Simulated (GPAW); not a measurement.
# Pd (Fm-3m) in GPAW: a series of runs

The runs below take Pd through equation of state, with PBE, revTPSS+D3, SOGGA.

Program: GPAW 26.7.0. These are calculated values, not measurements. Logs are shortened: lines on timing, memory, paths and dates and some standing lists are left out, and cuts for length are marked. The log counts tension as positive stress, the text compression.

### Step 1. The crystal as given

It takes space group Fm-3m (No. 225, cubic). The conventional cell has a = 3.893 Å, b = 3.893 Å, c = 3.893 Å, α = 90.00°, β = 90.00°, γ = 90.00°. Around Pd (site symmetry m-3m) lie 12 Pd at 2.75 Å.

### Step 2. Equation of state, PBE

File run.py:

```python
from ase.eos import EquationOfState
from ase.io import Trajectory, read
from ase.units import GPa
from gpaw import GPAW

atoms = read('Pd.cif')

traj = Trajectory('eos.traj', 'w')
volumes, energies = [], []
for x in [0.94, 0.96, 0.98, 1.0, 1.02, 1.04, 1.06]:
    a = atoms.copy()
    a.set_cell(atoms.cell * x**(1 / 3), scale_atoms=True)
    calc = GPAW(mode='fd',
                h=0.16,
                xc='PBE',
                kpts={'size': (9, 9, 9), 'gamma': True},
                occupations={'name': 'fermi-dirac', 'width': 0.05},
                nbands=17,
                convergence={'density': 1e-05, 'energy': 1e-05},
                maxiter=150,
                txt=f'eos-{x:.2f}.txt')
    a.calc = calc
    energies.append(a.get_potential_energy(force_consistent=True))
    volumes.append(a.get_volume())
    calc.write(f'eos-{x:.2f}.gpw')
    traj.write(a)
    print(f'{x:.2f} {volumes[-1]:10.4f} A^3 {energies[-1]:14.6f} eV', flush=True)

v0, e0, B = EquationOfState(volumes, energies, eos='birchmurnaghan').fit()
print(f'V0 = {v0:.4f} A^3, E0 = {e0:.6f} eV, B0 = {B / GPa:.2f} GPa')
```

File Pd.cif:

```cif
data_Pd
_cell_length_a 2.75276670
_cell_length_b 2.75276670
_cell_length_c 2.75276670
_cell_angle_alpha 60.00000000
_cell_angle_beta 60.00000000
_cell_angle_gamma 60.00000000
_space_group_name_H-M_alt 'P1'
_space_group_name_Hall 'P 1'
_space_group_IT_number 1
loop_
_space_group_symop_operation_xyz
'x,y,z'
loop_
_atom_site_label
_atom_site_type_symbol
_atom_site_symmetry_multiplicity
_atom_site_Wyckoff_symbol
_atom_site_fract_x
_atom_site_fract_y
_atom_site_fract_z
_atom_site_occupancy
Pd1 Pd 1 a 0.0000000000 0.0000000000 0.0000000000 1
```

Potentials or basis: GPAW PAW data sets (gpaw-data 1.2.1), fd.

Started as:

```console
> OMP_NUM_THREADS=1 python run.py
```

The program printed:

```text
__  _  _
 | _ |_)|_||  |
 |__||  | ||/\| - 26.7.0

Input parameters:
  mode=FD(),
  convergence={'density': 1e-05, 'energy': 1e-05},
  h=0.16,
  kpts=MonkhorstPack(size=(9, 9, 9), gamma=True),
  maxiter=150,
  nbands=17,
  occupations=Occupations(name='fermi-dirac', width=0.05),
  xc=XC(name='PBE')

Diagonalizing LCAO Hamiltonian
Converting LCAO to fd mode

       Pd

Atoms  # Å, Bohr magnetons
|   | symbol |        x |        y |        z |    initial magnetic moments |
|---|--------|----------|----------|----------|-----------------------------|
| 0 |     Pd | 0.000000 | 0.000000 | 0.000000 | ( 0.0000,  0.0000,  0.0000) |

Unit cell  # Å
| periodic |        x |        y |        z |  lengths |    angles |
|----------|----------|----------|----------|----------|-----------|
|      yes | 2.696572 | 0.000000 | 0.000000 | 2.696572 | 60.000000 |
|      yes | 1.348286 | 2.335300 | 0.000000 | 2.696572 | 60.000000 |
|      yes | 1.348286 | 0.778433 | 2.201742 | 2.696572 | 60.000000 |

Number of symmetries: 48
Symmetry operations  # r_c * U_cc + t_c -> r_c
|    | kind |            matrix            |
|----|------|------------------------------|
|  0 |  σ   |  1, 0, 0,  1, 0,-1,  1,-1, 0 |
|  1 |  C2  |  1, 0, 0,  1,-1, 0,  1, 0,-1 |
|  2 |  E   |  1, 0, 0,  0, 1, 0,  0, 0, 1 |
|  3 |  σ   |  1, 0, 0,  0, 0, 1,  0, 1, 0 |
|  4 |  C4  |  1, 0,-1,  1, 0, 0,  1,-1, 0 |
|  5 |  S6  |  1, 0,-1,  1,-1, 0,  1, 0, 0 |
|  6 |  σ   |  1, 0,-1,  0, 1,-1,  0, 0,-1 |
|  7 |  C3  |  1, 0,-1,  0, 0,-1,  0, 1,-1 |
|  8 |  S6  |  1,-1, 0,  1, 0, 0,  1, 0,-1 |
|  9 |  C4  |  1,-1, 0,  1, 0,-1,  1, 0, 0 |
| 10 |  C3  |  1,-1, 0,  0,-1, 1,  0,-1, 0 |
| 11 |  σ   |  1,-1, 0,  0,-1, 0,  0,-1, 1 |
| 12 |  σ   |  0, 1, 0,  1, 0, 0,  0, 0, 1 |
| 13 |  C4  |  0, 1, 0,  0, 1,-1, -1, 1, 0 |
| 14 |  C3  |  0, 1, 0,  0, 0, 1,  1, 0, 0 |
| 15 |  S6  |  0, 1, 0, -1, 1, 0,  0, 1,-1 |
| 16 |  C2  |  0, 1,-1,  1, 0,-1,  0, 0,-1 |
| 17 |  σ   |  0, 1,-1,  0, 1, 0, -1, 1, 0 |
| 18 |  S4  |  0, 1,-1,  0, 0,-1,  1, 0,-1 |
| 19 |  C4  |  0, 1,-1, -1, 1, 0,  0, 1, 0 |
| 20 |  C3  |  0, 0, 1,  1, 0, 0,  0, 1, 0 |
| 21 |  σ   |  0, 0, 1,  0, 1, 0,  1, 0, 0 |
| 22 |  S6  |  0, 0, 1,  0,-1, 1, -1, 0, 1 |
| 23 |  C4  |  0, 0, 1, -1, 0, 1,  0,-1, 1 |
| 24 |  S4  |  0, 0,-1,  1, 0,-1,  0, 1,-1 |
| 25 |  C3  |  0, 0,-1,  0, 1,-1,  1, 0,-1 |
| 26 |  C2  |  0, 0,-1,  0,-1, 0, -1, 0, 0 |
| 27 |  S6  |  0, 0,-1, -1, 0, 0,  0,-1, 0 |
| 28 |  S4  |  0,-1, 1,  1,-1, 0,  0,-1, 0 |
| 29 |  C4  |  0,-1, 1,  0, 0, 1, -1, 0, 1 |
| 30 |  C2  |  0,-1, 1,  0,-1, 0,  1,-1, 0 |
| 31 |  σ   |  0,-1, 1, -1, 0, 1,  0, 0, 1 |
| 32 |  C3  |  0,-1, 0,  1,-1, 0,  0,-1, 1 |
| 33 |  S6  |  0,-1, 0,  0, 0,-1, -1, 0, 0 |
| 34 |  S4  |  0,-1, 0,  0,-1, 1,  1,-1, 0 |
| 35 |  C2  |  0,-1, 0, -1, 0, 0,  0, 0,-1 |
| 36 |  C2  | -1, 1, 0,  0, 1, 0,  0, 1,-1 |
| 37 |  S6  | -1, 1, 0,  0, 1,-1,  0, 1, 0 |
| 38 |  S4  | -1, 1, 0, -1, 0, 1, -1, 0, 0 |
| 39 |  C3  | -1, 1, 0, -1, 0, 0, -1, 0, 1 |
| 40 |  S6  | -1, 0, 1,  0, 0, 1,  0,-1, 1 |
| 41 |  C2  | -1, 0, 1,  0,-1, 1,  0, 0, 1 |
| 42 |  C3  | -1, 0, 1, -1, 1, 0, -1, 0, 0 |
| 43 |  S4  | -1, 0, 1, -1, 0, 0, -1, 1, 0 |
| 44 |  C2  | -1, 0, 0,  0, 0,-1,  0,-1, 0 |
| 45 |  i   | -1, 0, 0,  0,-1, 0,  0, 0,-1 |
| 46 |  σ   | -1, 0, 0, -1, 1, 0, -1, 0, 1 |
| 47 |  C2  | -1, 0, 0, -1, 0, 1, -1, 1, 0 |

BZ-sampling:
  Number of BZ points: 729
  Number of IBZ points: 35

  Monkhorst-Pack size: [9, 9, 9]
  Monkhorst-Pack shift: [0, 0, 0]

K-points  # in reciprocal-cell coordinates
|     |                                coordinates |     weight |
|-----|--------------------------------------------|------------|
|   0 | (  0.00000000,   0.00000000,   0.00000000) | 0.00137174 |
|   1 | (  0.11111111,   0.11111111,   0.00000000) | 0.00823045 |
|   2 | (  0.11111111,   0.11111111,   0.11111111) | 0.01097394 |
|   3 | (  0.22222222,   0.11111111,   0.11111111) | 0.01646091 |
|   4 | (  0.22222222,   0.22222222,   0.00000000) | 0.00823045 |
|   5 | (  0.22222222,   0.22222222,   0.11111111) | 0.03292181 |
|   6 | (  0.22222222,   0.22222222,   0.22222222) | 0.01097394 |
|   7 | (  0.33333333,   0.22222222,   0.11111111) | 0.03292181 |
|   8 | (  0.33333333,   0.22222222,   0.22222222) | 0.03292181 |
|   9 | (  0.33333333,   0.33333333,  -0.33333333) | 0.01646091 |
| ... |                                            |            |
|  34 | (  0.44444444,   0.44444444,   0.44444444) | 0.01097394 |

Uniform wave function grid shape: (np.int64(12), np.int64(12), np.int64(12))
Spin-components: 1 (collinear spins)
Bands:           17
Projectors:      6
Spin-degeneracy: 2
Datatype:        complex128

Parallelization:
  kpt:    1
  domain: 1
  band:   1

Density:
  Valence electrons: 16.0
  Components: 1
  Grid points: [12 12 12]
  Charge: 0.0  # |e|

Potential:
  Grid points: [12 12 12]

species:
  Pd:
    name:    Palladium
    Z:       46.0
    valence: 16
    core:    30
    charge:  0.0  # [|e|]
    compensation charges:
      type: gauss
      rc: 0.38  # [Å]
      lmax: 2
    cutoffs:
      filter: 2.38  # [Å]
      core: 2.28  # [Å]
    projectors
    | kind |    occ | energy [eV] | rcut [Å] |
    |------|--------|-------------|----------|
    |   5s |  0.000 |      -3.315 |    1.228 |
    |   4p |  6.000 |     -51.209 |    1.360 |
    |   5p |  0.000 |      -0.314 |    1.360 |
    |   4d | 10.000 |      -4.047 |    1.228 |
    |    s |        |      23.896 |    1.228 |
    |    d |        |      23.165 |    1.228 |

    Using partial waves for Pd as LCAO basis

Reference energy: -137227.490718  # eV

eigensolver:
  PPCG
  Converge bands: occupied
  niter=2

density mixing:
  MSR1-Mixer
  Pratt-step length: 0.05
  Maximum mixing coefficient: 0.75
  Old densities: 10
  SVD Regularization: 0.005
  Good broyden scale: 1.0
  Trust region scale: 1.0
  Backstep threshold: 4.0
  History deletion threshold: 6.0
  Fourier metric: weight=20.0, sigma=0.015

occupation numbers:
  Fermi-Dirac:
    width: 0.0500  # eV

FastPoissonSolver using
    Stencil: 12*3+1=37 point O(h^6) finite-difference Laplacian
    FFT axes: [np.int64(0), np.int64(1), np.int64(2)]
    FST axes: []

xc functional:
  name: PBE with 2 nearest neighbor stencil
interpolation: tri-quintic # 5. degree polynomial

convergence criteria:
- Maximum integral of absolute [dens]ity change: 1e-05 electrons / valence electron
- Maximum [total energy] change in last 3 cyles: 1e-05 eV / valence electron
- Maximum integral of absolute [eigenst]ate change: 4e-08 eV^2 / valence electron
maximum number of iterations: 150

SCF iterations
|iter     | |      energy | eigst |  dens |
|---------|-|-------------|-------|-------|
|iter:   1| |   -4.798793 | +0.32 |       |
|iter:   2| |   -4.595260 | -1.27 | -1.00 |
|iter:   3| |   -3.880209 | -0.82 | -1.05 |
|iter:   4| |   -3.869009 | -2.22 | -2.06 |
|iter:   5| |   -3.865387 | -2.95 | -2.19 |
|iter:   6| |   -3.865410 | -4.20 | -3.58 |
|iter:   7| |   -3.865414c| -5.16 | -4.02 |
|iter:   8| |   -3.865414c| -6.30 | -4.82 |
|iter:   9| |   -3.865414c| -7.26 | -5.51c|
|iter:  10| |   -3.865414c| -7.96c| -6.23c|

Converged in 10 steps
Energy contributions relative to reference atoms: (reference = -137227.490718)

Energy contributions:
  Kinetic:           2.530067
  Coulomb:          -6.312467
  Zero:             -0.100094
  External:          0.000000
  Xc:                0.025202
  Entropy:          -0.016245
  Spinorbit:         0.000000
  ----------------------------
  Free energy:      -3.873537
  Extrapolated:     -3.865414

dipole moment: (-16.043187, -9.262538, -6.549604)  # |e|*Ang

Fermi level: 10.518
Eigenvalues  # (at kpt = [0.000, 0.000, 0.000])
| band index |      eig [eV] | occ [0-2] |
|------------|---------------|-----------|
|          0 |       -39.281 |     2.000 |
|          1 |       -39.279 |     2.000 |
|          2 |       -39.279 |     2.000 |
|          3 |         2.935 |     2.000 |
|          4 |         7.404 |     2.000 |
|          5 |         7.404 |     2.000 |
[... 9 lines left out ...]
|         15 |        41.996 |     0.000 |
|         16 |        41.996 |     0.000 |

No gap
No difference between direct/indirect transitions
# Writing to eos-0.94.gpw (mode='')
```

Wall time 3.3 min (1 thread of Arm Neoverse V1, shared host); peak memory 0.61 GiB.

What came out:

```yaml
Equilibrium_volume: "14.43 Å³/atom (rough: see the caveat)"
Bulk_modulus: 463 GPa (rough)
```

Energy against volume, from the lowest point:
```
volume (Å³/atom)  energy (meV/atom)
          13.865              65.77
          14.160              27.97
          14.455               0.00
          14.750              42.60
          15.045              32.74
          15.340              29.57
          15.635              32.45
```

Caveat: the energies scatter about the fit; the fit is doubtful: noisy points or a state that changes with volume.

### Step 3. Equation of state, revTPSS+D3

File run.py:

```python
import spglib
from ase import Atoms
from ase.calculators.mixing import SumCalculator
from ase.eos import EquationOfState
from ase.io import Trajectory, read
from ase.units import GPa
from dftd3.ase import DFTD3
from gpaw import GPAW, PW

atoms = read('Pd.cif')
cell, positions, numbers = spglib.find_primitive(
    (atoms.cell[:], atoms.get_scaled_positions(), atoms.numbers), symprec=1e-4)
atoms = Atoms(numbers, cell=cell, scaled_positions=positions, pbc=True)

traj = Trajectory('eos.traj', 'w')
volumes, energies = [], []
for x in [0.94, 0.96, 0.98, 1.0, 1.02, 1.04, 1.06]:
    a = atoms.copy()
    a.set_cell(atoms.cell * x**(1 / 3), scale_atoms=True)
    calc = GPAW(mode=PW(600),
                xc='MGGA_X_REVTPSS+MGGA_C_REVTPSS',
                kpts={'size': (9, 9, 9), 'gamma': True},
                occupations={'name': 'fermi-dirac', 'width': 0.05},
                nbands=17,
                convergence={'density': 1e-05, 'energy': 1e-05},
                eigensolver='davidson',
                maxiter=150,
                txt=f'eos-{x:.2f}.txt')
    a.calc = SumCalculator([calc, DFTD3(method='revtpss', damping='d3zero')])
    energies.append(a.get_potential_energy())
    volumes.append(a.get_volume())
    p = -a.get_stress()[:3].mean() / GPa
    calc.write(f'eos-{x:.2f}.gpw')
    traj.write(a)
    print(f'{x:.2f} {volumes[-1]:10.4f} A^3 {energies[-1]:14.6f} eV {p:9.3f} GPa', flush=True)

v0, e0, B = EquationOfState(volumes, energies, eos='birchmurnaghan').fit()
print(f'V0 = {v0:.4f} A^3, E0 = {e0:.6f} eV, B0 = {B / GPa:.2f} GPa')
```

File Pd.cif:

```cif
data_Pd
_cell_length_a 3.89300000
_cell_length_b 3.89300000
_cell_length_c 3.89300000
_cell_angle_alpha 90.00000000
_cell_angle_beta 90.00000000
_cell_angle_gamma 90.00000000
_space_group_name_H-M_alt 'Fm-3m'
_space_group_name_Hall '-F 4 2 3'
_space_group_IT_number 225
loop_
_space_group_symop_operation_xyz
'x,y,z'
'-x,-y,-z'
'-y,x,z'
'y,-x,-z'
'-x,-y,z'
'x,y,-z'
'y,-x,z'
'-y,x,-z'
'x,-y,-z'
'-x,y,z'
'-y,-x,-z'
'y,x,z'
'-x,y,-z'
'x,-y,z'
'y,x,-z'
'-y,-x,z'
'z,x,y'
'-z,-x,-y'
'z,-y,x'
'-z,y,-x'
'z,-x,-y'
'-z,x,y'
'z,y,-x'
'-z,-y,x'
'-z,x,-y'
'z,-x,y'
'-z,-y,-x'
'z,y,x'
'-z,-x,y'
'z,x,-y'
'-z,y,x'
'z,-y,-x'
'y,z,x'
'-y,-z,-x'
'x,z,-y'
'-x,-z,y'
'-y,z,-x'
'y,-z,x'
'-x,z,y'
'x,-z,-y'
'-y,-z,x'
'y,z,-x'
'-x,-z,-y'
'x,z,y'
'y,-z,-x'
'-y,z,x'
'x,-z,y'
'-x,z,-y'
'x,y+1/2,z+1/2'
'-x,-y+1/2,-z+1/2'
'-y,x+1/2,z+1/2'
[... 62 lines left out ...]
'-z+1/2,-x,-y+1/2'
'z+1/2,-y,x+1/2'
'-z+1/2,y,-x+1/2'
'z+1/2,-x,-y+1/2'
'-z+1/2,x,y+1/2'
'z+1/2,y,-x+1/2'
'-z+1/2,-y,x+1/2'
'-z+1/2,x,-y+1/2'
'z+1/2,-x,y+1/2'
'-z+1/2,-y,-x+1/2'
'z+1/2,y,x+1/2'
'-z+1/2,-x,y+1/2'
'z+1/2,x,-y+1/2'
'-z+1/2,y,x+1/2'
'z+1/2,-y,-x+1/2'
'y+1/2,z,x+1/2'
'-y+1/2,-z,-x+1/2'
'x+1/2,z,-y+1/2'
'-x+1/2,-z,y+1/2'
'-y+1/2,z,-x+1/2'
'y+1/2,-z,x+1/2'
'-x+1/2,z,y+1/2'
'x+1/2,-z,-y+1/2'
'-y+1/2,-z,x+1/2'
'y+1/2,z,-x+1/2'
'-x+1/2,-z,-y+1/2'
'x+1/2,z,y+1/2'
'y+1/2,-z,-x+1/2'
'-y+1/2,z,x+1/2'
'x+1/2,-z,y+1/2'
'-x+1/2,z,-y+1/2'
'x+1/2,y+1/2,z'
'-x+1/2,-y+1/2,-z'
'-y+1/2,x+1/2,z'
'y+1/2,-x+1/2,-z'
'-x+1/2,-y+1/2,z'
'x+1/2,y+1/2,-z'
'y+1/2,-x+1/2,z'
'-y+1/2,x+1/2,-z'
'x+1/2,-y+1/2,-z'
'-x+1/2,y+1/2,z'
'-y+1/2,-x+1/2,-z'
'y+1/2,x+1/2,z'
'-x+1/2,y+1/2,-z'
'x+1/2,-y+1/2,z'
'y+1/2,x+1/2,-z'
'-y+1/2,-x+1/2,z'
'z+1/2,x+1/2,y'
'-z+1/2,-x+1/2,-y'
'z+1/2,-y+1/2,x'
'-z+1/2,y+1/2,-x'
'z+1/2,-x+1/2,-y'
'-z+1/2,x+1/2,y'
'z+1/2,y+1/2,-x'
'-z+1/2,-y+1/2,x'
'-z+1/2,x+1/2,-y'
'z+1/2,-x+1/2,y'
'-z+1/2,-y+1/2,-x'
'z+1/2,y+1/2,x'
'-z+1/2,-x+1/2,y'
'z+1/2,x+1/2,-y'
'-z+1/2,y+1/2,x'
'z+1/2,-y+1/2,-x'
'y+1/2,z+1/2,x'
'-y+1/2,-z+1/2,-x'
'x+1/2,z+1/2,-y'
'-x+1/2,-z+1/2,y'
'-y+1/2,z+1/2,-x'
'y+1/2,-z+1/2,x'
'-x+1/2,z+1/2,y'
'x+1/2,-z+1/2,-y'
'-y+1/2,-z+1/2,x'
'y+1/2,z+1/2,-x'
'-x+1/2,-z+1/2,-y'
'x+1/2,z+1/2,y'
'y+1/2,-z+1/2,-x'
'-y+1/2,z+1/2,x'
'x+1/2,-z+1/2,y'
'-x+1/2,z+1/2,-y'
loop_
_atom_site_label
_atom_site_type_symbol
_atom_site_symmetry_multiplicity
_atom_site_Wyckoff_symbol
_atom_site_fract_x
_atom_site_fract_y
_atom_site_fract_z
_atom_site_occupancy
Pd1 Pd 4 a 0.0000000000 0.0000000000 0.0000000000 1
```

Potentials or basis: GPAW PAW data sets (gpaw-data 1.2.1), pw.

Started as:

```console
> OMP_NUM_THREADS=1 python run.py
```

It took 3 min on 1 thread of Arm Neoverse V1, shared host; peak memory 0.61 GiB.

Results (log left out):

| Item | Value |
| --- | --- |
| Equilibrium volume | 13.77 Å³/atom (rough: see the caveat) |
| Bulk modulus | 254 GPa (rough) |

Energy against volume, from the lowest point:
| volume (Å³/atom) | energy (meV/atom) |
| --- | --- |
| 13.865 | 0.00 |
| 14.160 | 7.76 |
| 14.455 | 23.78 |
| 14.750 | 46.95 |
| 15.045 | 76.33 |
| 15.340 | 111.02 |
| 15.635 | 150.25 |

Caveat: the minimum lies near or beyond the end of the volumes run; the PAW data sets were made with another functional, which shifts forces and pressure a little.

### Step 4. Equation of state, SOGGA

File run.py:

```python
from ase.eos import EquationOfState
from ase.io import Trajectory
from ase.spacegroup import crystal
from ase.units import GPa
from gpaw import GPAW, PW, setup_paths

setup_paths.insert(0, '.')

# Pd 4a
atoms = crystal(['Pd'],
                basis=[[0.0, 0.0, 0.0]],
                spacegroup=225, setting=1,  # Fm-3m
                cellpar=[3.893, 3.893, 3.893, 90.0, 90.0, 90.0],
                primitive_cell=True)

traj = Trajectory('eos.traj', 'w')
volumes, energies = [], []
for x in [0.94, 0.96, 0.98, 1.0, 1.02, 1.04, 1.06]:
    a = atoms.copy()
    a.set_cell(atoms.cell * x**(1 / 3), scale_atoms=True)
    calc = GPAW(mode=PW(600),
                xc='GGA_X_SOGGA+GGA_C_PBE_SOL',
                kpts={'size': (9, 9, 9), 'gamma': True},
                occupations={'name': 'fermi-dirac', 'width': 0.05},
                nbands=17,
                convergence={'density': 1e-05, 'energy': 1e-05},
                maxiter=150,
                txt=f'eos-{x:.2f}.txt')
    a.calc = calc
    energies.append(a.get_potential_energy(force_consistent=True))
    volumes.append(a.get_volume())
    p = -a.get_stress()[:3].mean() / GPa
    calc.write(f'eos-{x:.2f}.gpw')
    traj.write(a)
    print(f'{x:.2f} {volumes[-1]:10.4f} A^3 {energies[-1]:14.6f} eV {p:9.3f} GPa', flush=True)

v0, e0, B = EquationOfState(volumes, energies, eos='birchmurnaghan').fit()
print(f'V0 = {v0:.4f} A^3, E0 = {e0:.6f} eV, B0 = {B / GPa:.2f} GPa')
```

Potentials or basis: PAW data sets generated in the run's folder for this functional, pw.

Started as:

```console
> gpaw-setup -f GGA_X_SOGGA+GGA_C_PBE_SOL Pd
> OMP_NUM_THREADS=1 python run.py
```

Wall time 43 s (1 thread of Arm Neoverse V1, shared host); peak memory 0.17 GiB.

It converged, with:

```yaml
Equilibrium_volume: 14.54 Å³/atom
Bulk_modulus: 207 GPa
Pressure_derivative_of_the_bulk_modulus: 5.5
```

Energy against volume, from the lowest point:
```csv
volume (Å³/atom),energy (meV/atom)
13.865,22.07
14.160,6.45
14.455,0.00
14.750,1.60
15.045,10.25
15.340,25.07
15.635,45.30
```
